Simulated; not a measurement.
# LiBr: the effect of functional

LiBr:

```xyz
2
Lattice="0.0000 2.6945 2.6945 2.6945 0.0000 2.6945 2.6945 2.6945 0.0000" Properties=species:S:1:pos:R:3 pbc="T T T"
Br    2.6945    2.6945    2.6945
Li    0.0000    0.0000    0.0000
```

The cell isn't the ideal one: volume scaled by 0.94.

Alike in all runs:

| Property | Result |
| --- | --- |
| Program | unnamed code |
| Task | single point |
| Potentials or basis | all-electron LAPW, scalar-relativistic |
| Basis error allowed | 0.001 eV/atom |
| k mesh | 8 × 8 × 8 |
| Occupations | fermi-dirac, width 0.05 eV |
| Spin | no spin polarisation |

Question: One run gave: gap on the mesh 4.93 eV; pressure -1.3 GPa. Which functional did it use?
A. PBEsol
B. LDA
C. r2SCAN

Answer: B.

| functional | cutoff | gap on the mesh (eV) | pressure (GPa) |
| --- | --- | --- | --- |
| LDA | 150 eV (chosen from the basis error) | 4.93 | -1.3 |
| PBEsol | 149 eV (chosen from the basis error) | 5.04 | 0.3 |
| r2SCAN | 149 eV (chosen from the basis error) | 6.13 | 1.6 |

A k mesh can miss the band edges.

Runs at the PBE level aren't shown here.

Wall times with 2 atoms in the input: LDA single point, 2 s; PBEsol single point, 2.2 s; r2SCAN single point, 3 s. They ran on one thread of Intel Xeon Platinum 8488C (Sapphire Rapids). The times give a sense of scale, and aren't a controlled comparison. The hosts were shared, so the times are rough. The program was a development build.
